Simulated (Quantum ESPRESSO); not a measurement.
# Sr: equation of state with PBEsol

Crystal: Sr.

```
CELL_PARAMETERS angstrom
0.00000 3.04235 3.04235
3.04235 0.00000 3.04235
3.04235 3.04235 0.00000
ATOMIC_POSITIONS crystal
Sr 0.00000 0.00000 0.00000
```

```
Program             : Quantum ESPRESSO 7.5
Task                : equation of state
Functional          : PBEsol
Potentials or basis : PseudoDojo 0.4.1 SR PBEsol standard
Cutoff              : 925 eV
Density cutoff      : 3701 eV
k mesh              : 8 × 8 × 8
Occupations         : fermi-dirac, width 0.05 eV
Spin                : no spin polarisation
```

The equilibrium volume is 51.83 Å³/atom (rough: see the caveat) and the bulk modulus is 12.5 GPa (rough).

Energy against volume, from the lowest point:
| volume (Å³/atom) | energy (meV/atom) |
| --- | --- |
| 52.940 | 0.00 |
| 54.067 | 2.62 |
| 55.193 | 6.82 |
| 56.319 | 12.46 |
| 57.446 | 19.40 |
| 58.572 | 27.52 |
| 59.698 | 36.72 |

All runs of the series together: 93 s on 1 thread of Arm Neoverse V2 (shared host).

Caveat: the minimum lies near or beyond the end of the volumes run.
